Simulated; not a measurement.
## Convergence test, HC

Level of theory: DFT PBEsol, scalar-relativistic, plane waves, PAW.

```
CELL_PARAMETERS angstrom
2.59767 -0.02461 -0.03145
-1.32014 2.20600 0.01443
-0.06062 -0.00287 4.88290
ATOMIC_POSITIONS crystal
H 0.33993 0.65889 0.77548
H 0.66544 0.34100 0.20830
C 0.29810 0.64694 0.56424
C 0.68812 0.35767 0.46470
```

```
plane-wave cutoff : 420 eV
occupation rule   : Gaussian smearing, 0.02 eV
spin treatment    : unpolarised
```

The atoms are held and the k-point mesh is swept. Energies are extrapolated to zero smearing and count from the reference run, 10×10×6. The cell was strained and its atoms displaced at random, so that forces don't vanish. The meshes are Γ-centred. Pressure is positive in compression.

Tried: 1×1×1, 4×4×2, 6×6×4, 8×8×4, 10×10×6. From which k-point mesh on does the energy per atom stay within 100, 10 and 1 meV of the reference?

4×4×2 for 100 meV, 6×6×4 for 10 meV, 8×8×4 for 1 meV. The reference itself isn't shown to be converged. At 6×6×4, where the energy is within 10 meV, force components still miss by up to 0.025 eV/Å, where the largest force is 6.002 eV/Å.

```tsv
mesh	ΔE (meV/atom)	P (GPa)	largest change of a force component (eV/Å)	gap on mesh (eV)	irreducible points
1×1×1	2193	11.53	6.340	4.859	1
4×4×2	24.7	-4.77	0.177	1.464	20
6×6×4	1.84	-5.15	0.025	1.483	76
8×8×4	0.24	-5.16	0.004	1.485	132
10×10×6	0.00	-5.17	0.000	1.485	304
```

Run times: 5 timed runs behind this (PBEsol single point; inputs of 4 atoms) needed 0.24 to 3.6 s of wall time each (median 1 s), on 2 threads (processor not recorded). The program was a development build.
